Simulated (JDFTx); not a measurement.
# Si (Fd-3m) in JDFTx: notebook

One crystal, Si, is run at these levels: r2SCAN; tasks: equation of state.

All numbers are computed with JDFTx 1.7.0 (patched build); they aren't measurements. Logs are shortened: lines on timing, memory, paths and dates and some standing lists are left out, and cuts for length are marked. The log counts tension as positive stress, the text compression.

**1. Starting point**

Symmetry: Fd-3m, No. 227, cubic system. The conventional cell has a = 5.444 Å, b = 5.444 Å, c = 5.444 Å, α = 90.00°, β = 90.00°, γ = 90.00°. Si (site symmetry -43m) is surrounded by 4 Si at 2.36 Å.

**2. Equation of state, r2SCAN, 18.95 Å³/atom (volume scaled by 0.94)**

Si.in

```
lattice \
    0.0000000000     5.0385533567     5.0385533567 \
    5.0385533567     0.0000000000     5.0385533567 \
    5.0385533567     5.0385533567     0.0000000000
coords-type Cartesian
ion Si     5.0385533567     5.0385533567     5.0385533567 1
ion Si     7.5578300351     7.5578300351     7.5578300351 1

ion-species pseudo/Si.upf
elec-cutoff 40 320
elec-ex-corr mgga-x-r2scan mgga-c-r2scan
kpoint-folding 8 8 8
elec-smearing Fermi 0.0018374661
elec-n-bands 9
electronic-SCF nIterations 100 energyDiffThreshold 1e-09
electronic-minimize nIterations 30 energyDiffThreshold 1e-7
forces-output-coords Cartesian

dump-name run.$VAR
dump End Ecomponents EigStats BandEigs Kpoints Forces Stress
```

Potentials or basis: SG15-PBE-1.2.

Run with:

```sh
$ jdftx -c 1 -i Si.in -o Si.out
```

What it wrote:

```text
*************** JDFTx 1.7.0 (patched build) ***************

Input parsed successfully to the following command list (including defaults):
[... the input with its defaults ...]

---------- Setting up symmetries ----------

Found 48 point-group symmetries of the bravais lattice
Found 48 space-group symmetries with basis
Applied RMS atom displacement 4.33019e-11 bohrs to make symmetries exact.

---------- Initializing the Grid ----------
R =
[            0      5.03855      5.03855  ]
[      5.03855            0      5.03855  ]
[      5.03855      5.03855            0  ]
unit cell volume = 255.828
G =
[  -0.623511   0.623511   0.623511  ]
[   0.623511  -0.623511   0.623511  ]
[   0.623511   0.623511  -0.623511  ]
Minimum fftbox size, Smin = [  60  60  60  ]
Chosen fftbox size, S = [  60  60  60  ]

---------- Initializing tighter grid for wavefunction operations ----------
R =
[            0      5.03855      5.03855  ]
[      5.03855            0      5.03855  ]
[      5.03855      5.03855            0  ]
unit cell volume = 255.828
G =
[  -0.623511   0.623511   0.623511  ]
[   0.623511  -0.623511   0.623511  ]
[   0.623511   0.623511  -0.623511  ]
Minimum fftbox size, Smin = [  44  44  44  ]
Chosen fftbox size, S = [  48  48  48  ]

---------- Exchange Correlation functional ----------
Initialized LibXC exchange functional 'Re-regularized SCAN exchange by Furness et al'
Initialized LibXC correlation functional 'Re-regularized SCAN correlation by Furness et al'

---------- Setting up pseudopotentials ----------
Width of ionic core gaussian charges (only for fluid interactions / plotting) set to 0

Reading pseudopotential file 'pseudo/Si.upf':
  'Si' pseudopotential, 'PBE' functional
  Generated using ONCVPSP code by D. R. Hamann
  4 valence electrons, 0 orbitals, 4 projectors, 602 radial grid points, with lMax = 1
  Core radius for overlap checks: 2.98 bohrs.

Initialized 1 species with 2 total atoms.

Folded 1 k-points by 8x8x8 to 512 k-points.

---------- Setting up k-points, bands, fillings ----------
Reduced to 29 k-points under symmetry.
Computing the number of bands and number of electrons
Calculating initial fillings.
nElectrons:   8.000000   nBands: 9   nStates: 29

----- Setting up reduced wavefunction bases (one per k-point) -----
average nbasis = 3091.092 , ideal nbasis = 3091.232

---------- Setting up ewald sum ----------
Optimum gaussian width for ewald sums = 2.288424 bohr.
Real space sum over 1331 unit cells with max indices [  5  5  5  ]
Reciprocal space sum over 2197 terms with max indices [  6  6  6  ]

---------- Allocating electronic variables ----------
Initializing wave functions:  (No orbitals for LCAO)  bandwidth-limited random numbers

Setting the auxilliary hamiltonian equal to the subspace hamiltonian.

-------- Electronic minimization -----------
Will mix electronic and kinetic density at each iteration.
	FillingsUpdate:  mu: +0.412402859  nElectrons: 8.000000
	FillingsUpdate:  mu: +0.184584753  nElectrons: 8.000000
SCF: Cycle:  0   F: -7.798687263799038   dF: -2.547e+00   |Residual|: 4.501e-01   |deigs|: 2.116e-01
	FillingsUpdate:  mu: +0.207359413  nElectrons: 8.000000
SCF: Cycle:  1   F: -7.843621231493365   dF: -4.493e-02   |Residual|: 2.828e-01   |deigs|: 2.657e-02
	FillingsUpdate:  mu: +0.267192162  nElectrons: 8.000000
SCF: Cycle:  2   F: -7.882185967441636   dF: -3.856e-02   |Residual|: 6.777e-02   |deigs|: 6.099e-02
	FillingsUpdate:  mu: +0.259920836  nElectrons: 8.000000
SCF: Cycle:  3   F: -7.882618553945871   dF: -4.326e-04   |Residual|: 3.195e-02   |deigs|: 8.158e-03
	FillingsUpdate:  mu: +0.259380533  nElectrons: 8.000000
SCF: Cycle:  4   F: -7.882831598808453   dF: -2.130e-04   |Residual|: 3.849e-03   |deigs|: 1.458e-03
	FillingsUpdate:  mu: +0.259920911  nElectrons: 8.000000
SCF: Cycle:  5   F: -7.882843898699750   dF: -1.230e-05   |Residual|: 2.703e-03   |deigs|: 5.529e-04
	FillingsUpdate:  mu: +0.259657854  nElectrons: 8.000000
SCF: Cycle:  6   F: -7.882845249408045   dF: -1.351e-06   |Residual|: 4.991e-04   |deigs|: 3.046e-04
	FillingsUpdate:  mu: +0.259605125  nElectrons: 8.000000
SCF: Cycle:  7   F: -7.882845491140376   dF: -2.417e-07   |Residual|: 2.466e-04   |deigs|: 9.503e-05
	FillingsUpdate:  mu: +0.259638746  nElectrons: 8.000000
SCF: Cycle:  8   F: -7.882845578512291   dF: -8.737e-08   |Residual|: 1.385e-04   |deigs|: 6.353e-05
	FillingsUpdate:  mu: +0.259622670  nElectrons: 8.000000
SCF: Cycle:  9   F: -7.882845612326702   dF: -3.381e-08   |Residual|: 3.832e-05   |deigs|: 5.984e-05
	FillingsUpdate:  mu: +0.259625379  nElectrons: 8.000000
SCF: Cycle: 10   F: -7.882845621296555   dF: -8.970e-09   |Residual|: 3.718e-05   |deigs|: 4.884e-05
	FillingsUpdate:  mu: +0.259621057  nElectrons: 8.000000
SCF: Cycle: 11   F: -7.882845625726946   dF: -4.430e-09   |Residual|: 1.082e-05   |deigs|: 1.318e-04
	FillingsUpdate:  mu: +0.259622989  nElectrons: 8.000000
SCF: Cycle: 12   F: -7.882845626528144   dF: -8.012e-10   |Residual|: 4.614e-06   |deigs|: 6.433e-05
	FillingsUpdate:  mu: +0.259623172  nElectrons: 8.000000
SCF: Cycle: 13   F: -7.882845626915898   dF: -3.878e-10   |Residual|: 4.896e-06   |deigs|: 5.900e-05
SCF: Converged (|Delta E|<1.000000e-09 for 2 iters).

Setting wave functions to eigenvectors of Hamiltonian

# Stress tensor in Cartesian coordinates [Eh/a0^3]:
[ -0.000255532            0            0  ]
[            0 -0.000255532            0  ]
[            0            0 -0.000255532  ]

# Ionic positions in cartesian coordinates:
ion Si   5.038553356725000   5.038553356725000   5.038553356725000 1
ion Si   7.557830035075000   7.557830035075000   7.557830035075000 1

# Forces in Cartesian coordinates:
force Si  -0.000000000000000  -0.000000000000000   0.000000000000000 1
force Si   0.000000000000000   0.000000000000000  -0.000000000000000 1

# Energy components:
   Eewald =       -8.5529280534123906
       EH =        0.5328081700956047
     Eloc =       -2.4596292685155365
      Enl =        1.8825646736304780
      Exc =       -2.4420068995421267
       KE =        3.1563464749749568
-------------------------------------
     Etot =       -7.8828449027690155
       TS =        0.0000007241468827
-------------------------------------
        F =       -7.8828456269158984

IonicMinimize: Iter:   0  F: -7.882845626915898  |grad|_K:  7.802e-36
IonicMinimize: Converged (|grad|_K<1.000000e-04).

Dumping 'run.eigStats' ...
	eMin: -0.231910 at state 0 ( [ +0.000000 +0.000000 +0.000000 ] spin 0 )
	HOMO: +0.248329 at state 0 ( [ +0.000000 +0.000000 +0.000000 ] spin 0 )
	mu  : +0.259623
	LUMO: +0.272465 at state 17 ( [ +0.000000 +0.375000 +0.375000 ] spin 0 )
	eMax: +0.686056 at state 20 ( [ +0.000000 +0.500000 +0.500000 ] spin 0 )
	HOMO-LUMO gap: +0.024137
	Optical gap  : +0.100812 at state 0 ( [ +0.000000 +0.000000 +0.000000 ] spin 0 )
Done!
```

Run time: 3 min. Hardware: 1 thread of Arm Neoverse V2, shared host; peak memory 0.16 GiB.

What came out:

```
Free energy            : -214.5032 eV
Pressure               : 7.5 GPa
Band gap on the k mesh : 0.66 eV, indirect (least direct gap 2.74 eV)
```

Caveat: the potentials were made for another functional, which shifts forces and pressure.

**3. Equation of state, r2SCAN, 19.36 Å³/atom (volume scaled by 0.96)**

Si.in

```
lattice \
    0.0000000000     5.0740372960     5.0740372960 \
    5.0740372960     0.0000000000     5.0740372960 \
    5.0740372960     5.0740372960     0.0000000000
coords-type Cartesian
ion Si     5.0740372960     5.0740372960     5.0740372960 1
ion Si     7.6110559440     7.6110559440     7.6110559440 1

ion-species pseudo/Si.upf
elec-cutoff 40 320
elec-ex-corr mgga-x-r2scan mgga-c-r2scan
kpoint-folding 8 8 8
elec-smearing Fermi 0.0018374661
elec-n-bands 9
electronic-SCF nIterations 100 energyDiffThreshold 1e-09
electronic-minimize nIterations 30 energyDiffThreshold 1e-7
forces-output-coords Cartesian

dump-name run.$VAR
dump End Ecomponents EigStats BandEigs Kpoints Forces Stress
```

Potentials or basis: SG15-PBE-1.2.

Run with:

```sh
$ jdftx -c 1 -i Si.in -o Si.out
```

Wall time 3.2 min (1 thread of Arm Neoverse V2, shared host); peak memory 0.16 GiB.

The run converged. Its results:

```yaml
Free_energy: -214.5347 eV
Pressure: 5.0 GPa
Band_gap_on_the_k_mesh: 0.69 eV, indirect (least direct gap 2.73 eV)
```

Caveat: the potentials were made for another functional, which shifts forces and pressure.

**4. Equation of state, r2SCAN, 19.76 Å³/atom (volume scaled by 0.98)**

Si.in

```
lattice \
    0.0000000000     5.1090317623     5.1090317623 \
    5.1090317623     0.0000000000     5.1090317623 \
    5.1090317623     5.1090317623     0.0000000000
coords-type Cartesian
ion Si     5.1090317623     5.1090317623     5.1090317623 1
ion Si     7.6635476435     7.6635476435     7.6635476435 1

ion-species pseudo/Si.upf
elec-cutoff 40 320
elec-ex-corr mgga-x-r2scan mgga-c-r2scan
kpoint-folding 8 8 8
elec-smearing Fermi 0.0018374661
elec-n-bands 9
electronic-SCF nIterations 100 energyDiffThreshold 1e-09
electronic-minimize nIterations 30 energyDiffThreshold 1e-7
forces-output-coords Cartesian

dump-name run.$VAR
dump End Ecomponents EigStats BandEigs Kpoints Forces Stress
```

Run with:

```sh
$ jdftx -c 1 -i Si.in -o Si.out
```

It took 3.2 min on 1 thread of Arm Neoverse V2, shared host; peak memory 0.16 GiB.

It converged, with:

| Item | Value |
| --- | --- |
| Free energy | -214.5543 eV |
| Pressure | 2.8 GPa |
| Band gap on the k mesh | 0.73 eV, indirect (least direct gap 2.73 eV) |

Caveat: the potentials were made for another functional, which shifts forces and pressure.

**5. Equation of state, r2SCAN, 20.16 Å³/atom**

Si.in

```
lattice \
    0.0000000000     5.1435532945     5.1435532945 \
    5.1435532945     0.0000000000     5.1435532945 \
    5.1435532945     5.1435532945     0.0000000000
coords-type Cartesian
ion Si     5.1435532945     5.1435532945     5.1435532945 1
ion Si     7.7153299417     7.7153299417     7.7153299417 1

ion-species pseudo/Si.upf
elec-cutoff 40 320
elec-ex-corr mgga-x-r2scan mgga-c-r2scan
kpoint-folding 8 8 8
elec-smearing Fermi 0.0018374661
elec-n-bands 9
electronic-SCF nIterations 100 energyDiffThreshold 1e-09
electronic-minimize nIterations 30 energyDiffThreshold 1e-7
forces-output-coords Cartesian

dump-name run.$VAR
dump End Ecomponents EigStats BandEigs Kpoints Forces Stress
```

Run with:

```sh
$ jdftx -c 1 -i Si.in -o Si.out
```

It took 3.1 min on 1 thread of Arm Neoverse V2, shared host; peak memory 0.16 GiB.

It converged, with:

```
Free energy            : -214.5633 eV
Pressure               : 0.8 GPa
Band gap on the k mesh : 0.76 eV, indirect (least direct gap 2.72 eV)
```

Caveat: the potentials were made for another functional, which shifts forces and pressure.

**6. Equation of state, r2SCAN, 20.57 Å³/atom (volume scaled by 1.02)**

Si.in

```
lattice \
    0.0000000000     5.1776175541     5.1776175541 \
    5.1776175541     0.0000000000     5.1776175541 \
    5.1776175541     5.1776175541     0.0000000000
coords-type Cartesian
ion Si     5.1776175541     5.1776175541     5.1776175541 1
ion Si     7.7664263311     7.7664263311     7.7664263311 1

ion-species pseudo/Si.upf
elec-cutoff 40 320
elec-ex-corr mgga-x-r2scan mgga-c-r2scan
kpoint-folding 8 8 8
elec-smearing Fermi 0.0018374661
elec-n-bands 9
electronic-SCF nIterations 100 energyDiffThreshold 1e-09
electronic-minimize nIterations 30 energyDiffThreshold 1e-7
forces-output-coords Cartesian

dump-name run.$VAR
dump End Ecomponents EigStats BandEigs Kpoints Forces Stress
```

Potentials or basis: SG15-PBE-1.2.

Run with:

```sh
$ jdftx -c 1 -i Si.in -o Si.out
```

It took 3.3 min on 1 thread of Arm Neoverse V2, shared host; peak memory 0.16 GiB.

It converged, with:

```yaml
Free_energy: -214.5626 eV
Pressure: -1.0 GPa
Band_gap_on_the_k_mesh: 0.79 eV, indirect (least direct gap 2.71 eV)
```

Caveat: the potentials were made for another functional, which shifts forces and pressure.

**7. Equation of state, r2SCAN, 20.97 Å³/atom (volume scaled by 1.04)**

Si.in

```
lattice \
    0.0000000000     5.2112393893     5.2112393893 \
    5.2112393893     0.0000000000     5.2112393893 \
    5.2112393893     5.2112393893     0.0000000000
coords-type Cartesian
ion Si     5.2112393893     5.2112393893     5.2112393893 1
ion Si     7.8168590840     7.8168590840     7.8168590840 1

ion-species pseudo/Si.upf
elec-cutoff 40 320
elec-ex-corr mgga-x-r2scan mgga-c-r2scan
kpoint-folding 8 8 8
elec-smearing Fermi 0.0018374661
elec-n-bands 9
electronic-SCF nIterations 100 energyDiffThreshold 1e-09
electronic-minimize nIterations 30 energyDiffThreshold 1e-7
forces-output-coords Cartesian

dump-name run.$VAR
dump End Ecomponents EigStats BandEigs Kpoints Forces Stress
```

Run with:

```sh
$ jdftx -c 1 -i Si.in -o Si.out
```

It took 3.4 min on 1 thread of Arm Neoverse V2, shared host; peak memory 0.17 GiB.

The run converged. Its results:

* Free energy: -214.5532 eV
* Pressure: -2.7 GPa
* Band gap on the k mesh: 0.81 eV, indirect (least direct gap 2.70 eV)

Caveat: the potentials were made for another functional, which shifts forces and pressure.

**8. Equation of state, r2SCAN, 21.37 Å³/atom (volume scaled by 1.06)**

Si.in

```
lattice \
    0.0000000000     5.2444328919     5.2444328919 \
    5.2444328919     0.0000000000     5.2444328919 \
    5.2444328919     5.2444328919     0.0000000000
coords-type Cartesian
ion Si     5.2444328919     5.2444328919     5.2444328919 1
ion Si     7.8666493378     7.8666493378     7.8666493378 1

ion-species pseudo/Si.upf
elec-cutoff 40 320
elec-ex-corr mgga-x-r2scan mgga-c-r2scan
kpoint-folding 8 8 8
elec-smearing Fermi 0.0018374661
elec-n-bands 9
electronic-SCF nIterations 100 energyDiffThreshold 1e-09
electronic-minimize nIterations 30 energyDiffThreshold 1e-7
forces-output-coords Cartesian

dump-name run.$VAR
dump End Ecomponents EigStats BandEigs Kpoints Forces Stress
```

Run with:

```sh
$ jdftx -c 1 -i Si.in -o Si.out
```

Run time: 3.4 min. Hardware: 1 thread of Arm Neoverse V2, shared host; peak memory 0.16 GiB.

The run converged. Its results:

```yaml
Free_energy: -214.5359 eV
Pressure: -4.2 GPa
Band_gap_on_the_k_mesh: 0.84 eV, indirect (least direct gap 2.68 eV)
```

Caveat: the potentials were made for another functional, which shifts forces and pressure.

**9. Equation of state, r2SCAN**

Potentials or basis: SG15-PBE-1.2.

This step only gathers the single runs of the series.

Results:

```yaml
Equilibrium_volume: 20.33 Å³/atom
Bulk_modulus: 92 GPa
Pressure_derivative_of_the_bulk_modulus: 4.2
```

Energy against volume, from the lowest point:
```
volume (Å³/atom)  energy (meV/atom)
          18.955              30.05
          19.358              14.30
          19.761               4.48
          20.165               0.00
          20.568               0.35
          20.971               5.05
          21.375              13.68
```

Caveat: the potentials were made for another functional, which shifts forces and pressure.
